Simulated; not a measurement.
# Compressing ScGa₃: a fit and a missing row

ScGa₃, Pm-3m, a = 4.120 Å. The structure is a COD entry; whether it is the stable form wasn't checked. The program: PBE, PAW, 420 eV, Γ-centred 10×10×10 mesh on 4 atoms, Gaussian smearing 0.10 eV; no spin polarisation. Symmetry fixes shape and atoms, so the cell is only scaled; pressure is positive in compression.

```tsv
V (Å³/atom)	P (GPa)
15.390	?
15.915	8.54
16.439	5.21
16.964	2.36
17.489	-0.02
18.013	-2.04
18.538	-3.76
19.237	-5.65
```

**Question.** Take V0 = 17.489 Å³/atom, count pressures from its P0 = -0.02 GPa, fit the third-order Birch–Murnaghan form to the other rows, and predict the missing pressure.

**Answer.** With the Eulerian strain f = ½[(V0/V)^(2/3) − 1] and y = (P − P0)/[3f(1 + 2f)^(5/2)], the form is the line y = B0 + 1.5 B0 (B0′ − 4) f. Rows (f, y): 0.03245, 75.1; 0.02107, 74.6; 0.01026, 73.5; -0.00974, 72.6; -0.01904, 72.1; -0.03077, 71.5. Means f = 0.0007050, y = 73.233; Σ(Δf)² = 0.003003, ΣΔfΔy = 0.1732; the slope is their ratio. y = 73.19 + 57.66 f GPa, so B0 = 73.2 GPa and B0′ = 4 + 2 × (57.66)/(3 × 73.19) = 4.53. At V = 15.390, f = 0.04449, y = 75.76 and P = 12.49 GPa. The run gave 12.35 GPa, so the fit is 0.14 GPa too high, a small miss on the scale of the series.

Cost: 8 runs of about 0.95 core-minutes in all, on Intel Xeon Platinum 8375C (Ice Lake) (shared hosts).